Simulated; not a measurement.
# CdSe: a single-point run

Aim: a sound single-point run of CdSe. The structure is shown as the input types it.

Computed with an electronic-structure code (DFT, PBEsol, all-electron LAPW, scalar-relativistic, unless a step's input says otherwise).

1 further run of the same task is left out (for a known fault of the program).

### 1 Starting point

It takes space group R3m (No. 160, trigonal). The conventional cell has a = 3.474 Å, b = 3.474 Å, c = 8.509 Å, α = 90.00°, β = 90.00°, γ = 120.00°. Cd (site symmetry 3m) is surrounded by 4 Se at 2.07 to 2.34 Å. Se (site symmetry 3m) has 4 Cd at 2.07 to 2.34 Å as nearest neighbours.

Structure file:

```cif
data_structure
_symmetry_space_group_name_H-M 'P 1'
_symmetry_Int_Tables_number 1
_cell_length_a 3.4736
_cell_length_b 3.4736
_cell_length_c 3.4736
_cell_angle_alpha 60.000
_cell_angle_beta 60.000
_cell_angle_gamma 60.000
_cell_volume 29.64
loop_
_atom_site_label
_atom_site_type_symbol
_atom_site_fract_x
_atom_site_fract_y
_atom_site_fract_z
_atom_site_occupancy
Cd1 Cd 0.03750 0.98750 0.98750 1
Se1 Se 0.21250 0.26250 0.26250 1
```

### 2 Input and run

File input.yaml:

```yaml
crystal:
  lattice:
    - [0.0, 2.45621696, 2.45621696]
    - [2.45621696, 0.0, 2.45621696]
    - [2.45621696, 2.45621696, 0.0]
  atoms:
    - { symbol: Cd, position: [0.0375, -0.0125, -0.0125] }
    - { symbol: Se, position: [0.2125, 0.2625, 0.2625] }
kpoints:
  mp_grid: { grid: [7, 7, 7] }
scf:
  occupations: { method: fermi_dirac, width: 0.03 }
  max_iter: 50
hamiltonian:
  xc: pbesol
  pseudopotentials: { kind: all_electron, lapw: { basis_error: 0.001 } }
output:
  forces: true
  stress: true
  eigenvalues: true
  populations: true
```

Started as:

```sh
$ dft run input.yaml --threads 1 --pin off --max-ram 2048MiB --backend cpu --events-out ev --progress --plain --runs-dir out
```

What happens when this is run?

The program finished normally. It gives a pressure of 155 GPa and a largest force of 3.9 eV/Å, which is large; a structure far from rest gives such values too, whatever the setting.

The structure is squeezed far below its natural size. The shortest distance in the input is 2.07 Å, between atoms 1 (Cd) and 2 (Se).

Remedy: restore the intended size.

Run times: of two timed runs behind this (inputs of 2 atoms), the shorter took 20 s of wall time and the longer 33 s, on one thread of Arm Neoverse V2. The hosts were shared, and the program was a development build.
